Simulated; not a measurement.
MgPd (Pm-3m), a vibration from a frozen displacement

The calculation used DFT PBEsol, scalar-relativistic, plane waves, PAW. The runs took a 420 eV cutoff, a Γ-centred 16×16×16 mesh and Gaussian smearing (0.15 eV). No spin polarisation. Energies are free energies at this smearing, counted from the undisturbed cell; pressure is positive in compression.

The undisturbed cell (as given, not relaxed at this level; it stands at -1.7 GPa, and it needn't be the usual structure):

```
Mg Pd
1.0
     3.16000    0.00000    0.00000
     0.00000    3.16000    0.00000
     0.00000    0.00000    3.16000
Mg Pd
1 1
Direct
  0.00000 0.00000 0.00000
  0.50000 0.50000 0.50000
```

Every Mg atom is moved by x along the Cartesian unit vector (-0.577, -0.577, -0.577); the cell and all other atoms stay fixed. The cell's volume is 31.55 Å³; the moved atoms weigh 24.305 u together and the others 106.420 u. Some rows repeat others by symmetry and weren't run.

| x (Å) | ΔE (meV/cell) | total force on the moved atoms along the move (eV/Å) | pressure (GPa) |
| --- | --- | --- | --- |
| -0.1000 | 21.22 | 0.4283 | -1.3444 |
| -0.0875 | 16.22 | 0.3733 | -1.4247 |
| -0.0750 | 11.89 | 0.3187 | -1.4942 |
| -0.0625 | 8.24 | 0.2648 | -1.5528 |
| -0.0500 | 5.27 | 0.2113 | -1.6008 |
| -0.0375 | 2.96 | 0.1581 | -1.6380 |
| -0.0250 | 1.32 | 0.1053 | -1.6646 |
| -0.0125 | 0.33 | 0.0527 | -1.6805 |
| 0.0000 | 0.00 | 0.0000 | -1.6858 |
| 0.0125 | 0.33 | -0.0527 | -1.6805 |
| 0.0250 | 1.32 | -0.1053 | -1.6646 |
| 0.0375 | 2.96 | -0.1581 | -1.6380 |
| 0.0500 | 5.27 | -0.2113 | -1.6008 |
| 0.0625 | 8.24 | -0.2648 | -1.5528 |
| 0.0750 | 11.89 | -0.3187 | -1.4942 |
| 0.0875 | 16.22 | -0.3733 | -1.4247 |
| 0.1000 | 21.22 | -0.4283 | -1.3444 |

Problem. What frequency belongs to this motion?

Solution. The force constant is k = −dF/dx = 4.212 eV/Å², from the parabola through x = -0.0125, 0 and 0.0125. In every cell the moved atoms swing against the rest, so the mass is μ = m₁m₂/(m₁ + m₂) = 19.786 u, and ν̃ = 521.5 cm⁻¹ × √(|k|/μ) = 241 cm⁻¹, at this cell's pressure of -1.7 GPa. To first order in x, and within 1 %, the force on every atom lies along the move and, within each of the two groups, in proportion to the atom's mass, so this is itself a mode at the zone centre of this cell.

Problem. How far does the harmonic law reach?

Solution. At x = -0.100 Å, kx²/2 = 21.06 meV against the computed 21.22 meV (+0.8 %): the well is still close to harmonic there.

In a metal these slopes depend on the k mesh and the smearing.

Time and hardware: 9 of the runs behind this (PBEsol single point; inputs of 2 atoms) took 6.7 to 15 s of wall time each (median 15 s), on one thread of Arm Neoverse V1 or Arm Neoverse V2. Launch command: `dft run input.yaml --threads 1 --pin off --max-ram 2560MiB --backend cpu --events-out ev --progress --plain --runs-dir out`. The hosts were shared, so the times are rough. The program was a development build.
